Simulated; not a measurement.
A run of the program:

File input.yaml:

```yaml
crystal:
  lattice:
    - [-2.0366277325, 2.0366277325, 5.4956000884]
    - [2.0366277325, -2.0366277325, 5.4956000884]
    - [2.0366277325, 2.0366277325, -5.4956000884]
  atoms:
    - { symbol: Sr, position: [0.0, 0.0, 0.0] }
    - { symbol: As, position: [0.35472677, 0.35472677, 0.0] }
    - { symbol: As, position: [0.64527323, 0.64527323, 0.0] }
    - { symbol: Ni, position: [0.25, 0.75, 0.5] }
    - { symbol: Ni, position: [0.75, 0.25, 0.5] }
hamiltonian:
  xc: pbe
  pseudopotentials: { kind: paw }
magnetization:
  spin_polarized: true
  initial_magnetization: 0.0
  spin_locking: { lock_magnetization: hard }
kpoints:
  mp_grid: { grid: [8, 8, 8] }
scf:
  occupations: { method: fermi_dirac, width: 0.05 }
  lower_state_search: "off"
output:
  forces: true
  stress: true
  eigenvalues: true
  write_density: true
  write_potential: true
  elf: true
  volumetric_format: npy
```

Potentials or basis: built-in PAW.

Launch:

```console
$ dft run input.yaml --threads 2 --pin off --max-ram 5632MiB --backend cpu --events-out ev --progress --plain --runs-dir out
```

Hardware: 2 threads of Arm Neoverse N1, on a shared host.

**Question.** Estimate the wall time of this run.

**Answer.** Wall time 25 s on 2 threads of Arm Neoverse N1, on a shared host, peak memory 0.65 GiB. Counts: scf iterations 12, plane waves 1799, k points 59, bands 46.
